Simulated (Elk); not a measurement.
TaRu: Kohn–Sham core eigenvalues

```
CELL_PARAMETERS angstrom
3.17884 0.00000 0.00000
0.00000 3.17884 0.00000
0.00000 0.00000 3.17884
ATOMIC_POSITIONS crystal
Ta 0.50000 0.50000 0.50000
Ru 0.00000 0.00000 0.00000
```

Atoms are numbered in the order listed.

Structure from Materials Project entry mp-12110 (possibly hypothetical), not relaxed further.

Spin polarisation is left out, and whether a magnetic state lies lower isn't shown here.

The calculation used Elk 11.2.3 with local patches, DFT, PBE, all-electron APW+lo, Dirac cores, scalar-relativistic bands.

Sampling and basis: a Γ-centred 9×9×9 k mesh, Fermi–Dirac smearing of 0.0816 eV, R·Kmax = 8 on the mean sphere radius, lmax = 10, no spin polarisation; no run of a second program bears this one out, and levels, gaps and moments can depend on Elk's basis and start.

Levels are Kohn–Sham eigenvalues in eV below the Fermi level. Cores are solved by the Dirac equation on point nuclei, without Breit or QED terms; the bands are scalar-relativistic. These are initial-state values: measured binding energies are usually larger (except deep s levels of the heaviest atoms), while splittings and shifts carry over better.

Ta1 (sphere radius 2.48 bohr, 70.70 e inside): 1s 67276.4, 2s 11547.9, 2p1/2 11034.8, 2p3/2 9764.5, 3s 2642.2, 3p1/2 2414.5, 3p3/2 2141.0, 3d3/2 1757.11, 3d5/2 1697.55, 4s 535.45, 4p1/2 441.61, 4p3/2 378.64, 4d3/2 224.60, 4d5/2 213.03
Ru2 (sphere radius 2.31 bohr, 42.11 e inside): 1s 21923.5, 2s 3149.1, 2p1/2 2909.5, 2p3/2 2778.6, 3s 552.18, 3p1/2 459.26, 3p3/2 437.04, 3d3/2 272.63, 3d5/2 268.30

Problem. What are the spin–orbit splittings of the core shells of Ru2?

Solution. 2p 130.9 eV, 3p 22.2 eV, 3d 4.3 eV.

Timing: the Elk run behind this (2 atoms in its input) took 70 s of wall time on one thread (processor not recorded).
